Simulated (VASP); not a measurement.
Here is a VASP 6.6.1 calculation.

Contents of INCAR:

```
SYSTEM = MgCdTe2
PREC = Accurate
ENCUT = 520
EDIFF = 1E-7
ISMEAR = 0
SIGMA = 0.02
LREAL = .False.
LASPH = .True.
NELM = 100
ALGO = Fast
ISIF = 2
LWAVE = .False.
LCHARG = .True.
GGA = PE
LELF = .True.
LVHAR = .True.
NBANDS = 21
```

The input KPOINTS:

```
Automatic mesh
0
Gamma
  6 6 4
  0 0 0
```

POSCAR

```
MgCdTe2
1.0
    4.6494504996      0.0000000000      0.0000000000
    0.0000000000      4.6494504996      0.0000000000
    0.0000000000      0.0000000000      6.5382956526
Mg Cd Te
1 1 2
Direct
    0.5000000000      0.5000000000      0.5000000000
    0.0000000000      0.0000000000      0.0000000000
    0.0000000000      0.5000000000      0.2560916098
    0.5000000000      0.0000000000      0.7439083902
```

Potentials or basis: VASP PAW PBE potentials, release 64 (Mg, Cd, Te).

Command:

```sh
$ cat potpaw_PBE.64/Mg/POTCAR potpaw_PBE.64/Cd/POTCAR potpaw_PBE.64/Te/POTCAR > POTCAR
$ mpirun -np 1 vasp_std > vasp.out
```

Task: What does it give for the largest force?

Result: 0.015 eV/Å.

Task: Predict the pressure.

Result: 0.0 GPa.

Forces in eV/Å, atoms in the order of the input:
```
Mg   0.000  0.000  0.000
Cd   0.000  0.000  0.000
Te   0.000  0.000  0.015
Te   0.000  0.000 -0.015
```

The PBE single point behind this (4 atoms in its input) took 74 s of wall time on one MPI rank of Intel Xeon Platinum 8559C (Emerald Rapids). The host was shared with other jobs, which can slow a run.
